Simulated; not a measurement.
Input and command of a calculation (plane waves; scalar-relativistic PAW potentials unless the input names others):

```yaml
crystal:
  lattice:
    - [2.9542937024, 0.0, 0.0]
    - [-1.4771468512, 2.5584933965, 0.0]
    - [0.0, 0.0, 4.2953037475]
  atoms:
    - { symbol: Cu, position: [0.3333333333, 0.6666666667, 0.25] }
    - { symbol: Cu, position: [0.6666666667, 0.3333333333, 0.75] }
    - { symbol: H, position: [0.3333333333, 0.6666666667, 0.75] }
    - { symbol: H, position: [0.6666666667, 0.3333333333, 0.25] }
basis:
  ecutwfc: 420
kpoints:
  mp_grid: { grid: [12, 12, 8] }
hamiltonian:
  xc: pbe
scf:
  max_iter: 80
output:
  forces: true
  eigenvalues: true
  stress: true
```

```bash
dft run input.yaml --threads 2 --pin off --max-ram 5120MiB --backend cpu --events-out ev --progress --plain --runs-dir out
```

Question: What will the program do with this input?

Answer: The program refuses it, because of no occupation method (scf.occupations: {"method": "gaussian", "width": 0.1} → not typed). With the sound run's settings it is accepted.

Abridged log:
```
Error: YAML parse error: `scf.occupations.method` is required: fixed only where the cell keeps a band gap throughout the run, explicit beside scf.occupations.values (under evaluate: without them), else a smearing such as fermi_dirac (scf.occupations.width is optional; its entry in the input reference gives the default)
```